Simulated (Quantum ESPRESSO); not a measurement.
# MoPt (P-6m2) in Quantum ESPRESSO: equation of state, part 2 of 2

Quantum ESPRESSO 7.5. The steps go on from the part before.

### 6 Single point, PBEsol, 15.92 Å³/atom

The input, pw.in:

```
&CONTROL
  calculation = 'scf'
  prefix = 'pwscf'
  outdir = './tmp'
  pseudo_dir = './pseudo'
  tprnfor = .true.
  tstress = .true.
  disk_io = 'nowf'
/
&SYSTEM
  ibrav = 0
  nat = 2
  ntyp = 2
  ecutwfc = 45
  ecutrho = 360
  nbnd = 22
  occupations = 'smearing'
  smearing = 'fd'
  degauss = 0.00367493
/
&ELECTRONS
  conv_thr = 4d-10
  electron_maxstep = 120
  mixing_beta = 0.5
/
ATOMIC_SPECIES
Pt   195.0840 pt_pbesol_v1.4.uspp.F.UPF
Mo    95.9500 mo_pbesol_v1.uspp.F.UPF
CELL_PARAMETERS angstrom
   2.8401605351    0.0000000000    0.0000000000
  -1.4200802675    2.4596511741    0.0000000000
   0.0000000000    0.0000000000    4.5570695890
ATOMIC_POSITIONS crystal
Pt     0.3333333333    0.6666666667    0.5000000000
Mo     0.6666666667    0.3333333333    0.0000000000
K_POINTS automatic
11 11 6 0 0 0
```

Potentials or basis: GBRV 1.5 PBEsol.

Started as:

```sh
$ OMP_NUM_THREADS=1 mpirun -n 2 pw.x -nk 2 -in pw.in > pw.out
```

pw.out:

```text
This program is part of the open-source Quantum ESPRESSO suite
     for quantum simulation of materials; please cite
         "P. Giannozzi et al., J. Phys.:Condens. Matter 21 395502 (2009);
         "P. Giannozzi et al., J. Phys.:Condens. Matter 29 465901 (2017);
         "P. Giannozzi et al., J. Chem. Phys. 152 154105 (2020);
     in publications or presentations arising from this work. More details at

     Message from routine setup:
     using ibrav=0 with symmetry is DISCOURAGED, use correct ibrav instead

     K-points division:     npool     =       2
     Subspace diagonalization in iterative solution of the eigenvalue problem:
     a serial algorithm will be used

     G-vector sticks info
     --------------------
     sticks:   dense  smooth     PW     G-vecs:    dense   smooth      PW
     Sum         721     361    121                24737     8857    1557

     Using Slab Decomposition

     bravais-lattice index     =            0
     lattice parameter (alat)  =       5.3671  a.u.
     unit-cell volume          =     214.8319 (a.u.)^3
     number of atoms/cell      =            2
     number of atomic types    =            2
     number of electrons       =        30.00
     number of Kohn-Sham states=           22
     kinetic-energy cutoff     =      45.0000  Ry
     charge density cutoff     =     360.0000  Ry
     scf convergence threshold =      4.0E-10
     mixing beta               =       0.5000
     number of iterations used =            8  plain     mixing
     Exchange-correlation= SLA  PW   PSX  PSC
                           (   1   4  10   8   0   0   0)

     celldm(1)=   5.367126  celldm(2)=   0.000000  celldm(3)=   0.000000
     celldm(4)=   0.000000  celldm(5)=   0.000000  celldm(6)=   0.000000

     crystal axes: (cart. coord. in units of alat)
               a(1) = (   1.000000   0.000000   0.000000 )
               a(2) = (  -0.500000   0.866025   0.000000 )
               a(3) = (   0.000000   0.000000   1.604511 )

     reciprocal axes: (cart. coord. in units 2 pi/alat)
               b(1) = (  1.000000  0.577350 -0.000000 )
               b(2) = (  0.000000  1.154701  0.000000 )
               b(3) = (  0.000000 -0.000000  0.623243 )

     PseudoPot. # 1 for Pt read from file:
     pt_pbesol_v1.4.uspp.F.UPF
     Pseudo is Ultrasoft + core correction, Zval = 16.0
     Generated by new atomic code, or converted to UPF format
     Using radial grid of  985 points,  6 beta functions with:
                l(1) =   0
                l(2) =   0
                l(3) =   1
                l(4) =   1
                l(5) =   2
                l(6) =   2
     Q(r) pseudized with  8 coefficients,  rinner =    1.300   1.300   1.300
                                                       1.300   1.300

     PseudoPot. # 2 for Mo read from file:
     mo_pbesol_v1.uspp.F.UPF
     Pseudo is Ultrasoft + core correction, Zval = 14.0
     Generated by new atomic code, or converted to UPF format
     Using radial grid of  889 points,  6 beta functions with:
                l(1) =   0
                l(2) =   0
                l(3) =   1
                l(4) =   1
                l(5) =   2
                l(6) =   2
     Q(r) pseudized with  6 coefficients,  rinner =    1.000   1.000   1.000
                                                       1.000   1.000

     atomic species   valence    mass     pseudopotential
     Pt               16.00   195.08400     Pt( 1.00)
     Mo               14.00    95.95000     Mo( 1.00)

     12 Sym. Ops. (no inversion) found

   Cartesian axes

     site n.     atom                  positions (alat units)
         1        Pt     tau(   1) = (  -0.0000000   0.5773503   0.8022556  )
         2        Mo     tau(   2) = (   0.5000000   0.2886751   0.0000000  )

     number of k points=    64  Fermi-Dirac smearing, width (Ry)=  0.0037
                       cart. coord. in units 2pi/alat
        k(    1) = (   0.0000000   0.0000000   0.0000000), wk =   0.0027548
        k(    2) = (   0.0000000   0.0000000   0.1038738), wk =   0.0055096
        k(    3) = (   0.0000000   0.0000000   0.2077476), wk =   0.0055096
        k(    4) = (   0.0000000   0.0000000  -0.3116214), wk =   0.0027548
        k(    5) = (   0.0000000   0.1049728   0.0000000), wk =   0.0165289
        k(    6) = (   0.0000000   0.1049728   0.1038738), wk =   0.0330579
[... 56 lines left out ...]
        k(   63) = (   0.2727273   0.5773503   0.2077476), wk =   0.0330579
        k(   64) = (   0.2727273   0.5773503  -0.3116214), wk =   0.0165289

     Dense  grid:    24737 G-vectors     FFT dimensions: (  36,  36,  54)

     Smooth grid:     8857 G-vectors     FFT dimensions: (  24,  24,  40)

     Check: negative core charge=   -0.000001

     Initial potential from superposition of free atoms

     starting charge      29.4990, renormalised to      30.0000

     negative rho (up, down):  1.817E-01 0.000E+00
     Starting wfcs are   25 randomized atomic wfcs

     Self-consistent Calculation

     iteration #  1     ecut=    45.00 Ry     beta= 0.50
     Davidson diagonalization with overlap
     ethr =  1.00E-02,  avg # of iterations =  4.1

     negative rho (up, down):  1.661E-01 0.000E+00
[... 94 lines left out ...]
     iteration # 12     ecut=    45.00 Ry     beta= 0.50
     Davidson diagonalization with overlap
     ethr =  1.00E-10,  avg # of iterations =  1.0

     negative rho (up, down):  1.712E-01 0.000E+00

     End of self-consistent calculation

          k = 0.0000 0.0000 0.0000 (  1099 PWs)   bands (ev):

   -40.0934 -32.2927 -31.9482 -31.9482 -14.2748 -13.5965 -13.5965  11.9140
    14.8131  17.3780  17.3780  18.6238  18.7154  18.7154  20.3522  20.3522
    21.2795  23.0552  23.0552  29.1086  34.4165  36.5196
[... 375 lines left out ...]
   -39.9360 -32.2523 -32.1656 -32.1130 -14.3465 -14.1638 -14.1220  15.8052
    15.9040  16.4835  16.6993  17.3493  19.1749  19.9522  20.6344  21.2586
    23.1568  26.5488  28.2224  28.7077  30.4321  31.3072

     the Fermi energy is    21.0170 ev

!    total energy              =    -349.91432054 Ry
     estimated scf accuracy    <          2.2E-11 Ry
     smearing contrib. (-TS)   =      -0.00082949 Ry
     internal energy E=F+TS    =    -349.91349105 Ry

     The total energy is F=E-TS. E is the sum of the following terms:
     one-electron contribution =     -44.48766691 Ry
     hartree contribution      =      44.22999158 Ry
     xc contribution           =     -75.78208926 Ry
     ewald contribution        =    -273.87372647 Ry

     convergence has been achieved in  12 iterations

     negative rho (up, down):  1.712E-01 0.000E+00

     Forces acting on atoms (cartesian axes, Ry/au):

     atom    1 type  1   force =    -0.00000000   -0.00000000    0.00000000
     atom    2 type  2   force =     0.00000000    0.00000000    0.00000000

     Total force =     0.000000     Total SCF correction =     0.000000

     Computing stress (Cartesian axis) and pressure

     negative rho (up, down):  1.712E-01 0.000E+00
          total   stress  (Ry/bohr**3)                   (kbar)     P=     -163.71
  -0.00111885   0.00000000   0.00000000         -164.59        0.00        0.00
   0.00000000  -0.00111885   0.00000000            0.00     -164.59        0.00
  -0.00000000  -0.00000000  -0.00110087           -0.00       -0.00     -161.94

=------------------------------------------------------------------------------=
   JOB DONE.
=------------------------------------------------------------------------------=
```

It took 14 s on 2 MPI ranks of Arm Neoverse V2, shared host; peak memory 0.2 GiB.

What came out:

```
Free energy            : -4760.8269 eV
Pressure               : -16.4 GPa
Band gap on the k mesh : none (metal or under the smearing width)
```

### 7 Single point, PBEsol, 16.23 Å³/atom

Edit pw.in of step 6 so:

```diff
@@ -29,5 +29,5 @@
 CELL_PARAMETERS angstrom
-   2.8401605351    0.0000000000    0.0000000000
-  -1.4200802675    2.4596511741    0.0000000000
-   0.0000000000    0.0000000000    4.5570695890
+   2.8586036527    0.0000000000    0.0000000000
+  -1.4293018264    2.4756233825    0.0000000000
+   0.0000000000    0.0000000000    4.5866617791
 ATOMIC_POSITIONS crystal
```

Started as:

```sh
$ OMP_NUM_THREADS=1 mpirun -n 2 pw.x -nk 2 -in pw.in > pw.out
```

It took 15 s on 2 MPI ranks of Arm Neoverse V2, shared host; peak memory 0.2 GiB.

The run converged. Its results:

```
Free energy            : -4760.7572 eV
Pressure               : -20.4 GPa
Band gap on the k mesh : none (metal or under the smearing width)
```

### 8 Single point, PBEsol, 16.54 Å³/atom

Edit pw.in of step 7 so:

```diff
@@ -29,5 +29,5 @@
 CELL_PARAMETERS angstrom
-   2.8586036527    0.0000000000    0.0000000000
-  -1.4293018264    2.4756233825    0.0000000000
-   0.0000000000    0.0000000000    4.5866617791
+   2.8768118102    0.0000000000    0.0000000000
+  -1.4384059051    2.4913921095    0.0000000000
+   0.0000000000    0.0000000000    4.6158769730
 ATOMIC_POSITIONS crystal
```

Started as:

```sh
$ OMP_NUM_THREADS=1 mpirun -n 2 pw.x -nk 2 -in pw.in > pw.out
```

Wall time 14 s (2 MPI ranks of Arm Neoverse V2, shared host); peak memory 0.2 GiB.

The run converged. Its results:

| Property | Result |
| --- | --- |
| Free energy | -4760.6729 eV |
| Pressure | -23.9 GPa |
| Band gap on the k mesh | none (metal or under the smearing width) |

### 9 Equation of state, PBEsol

Potentials or basis: GBRV 1.5 PBEsol.

No new run: the results of the series are fitted here.

What came out:

```yaml
Equilibrium_volume: 14.96 Å³/atom
Bulk_modulus_at_fixed_shape_and_positions: 296 GPa
Pressure_derivative_of_the_bulk_modulus: 4.8
```

Energy against volume, from the lowest point:
| volume (Å³/atom) | energy (meV/atom) |
| --- | --- |
| 14.669 | 5.30 |
| 14.981 | 0.00 |
| 15.293 | 6.60 |
| 15.605 | 23.79 |
| 15.917 | 50.37 |
| 16.230 | 85.19 |
| 16.542 | 127.35 |

Caveat: the cell was scaled at fixed shape and fractional positions, which overstates the stiffness of a crystal with free parameters, most of all of layers and chains. Spin-orbit coupling is left out, which matters for the levels of Pt.
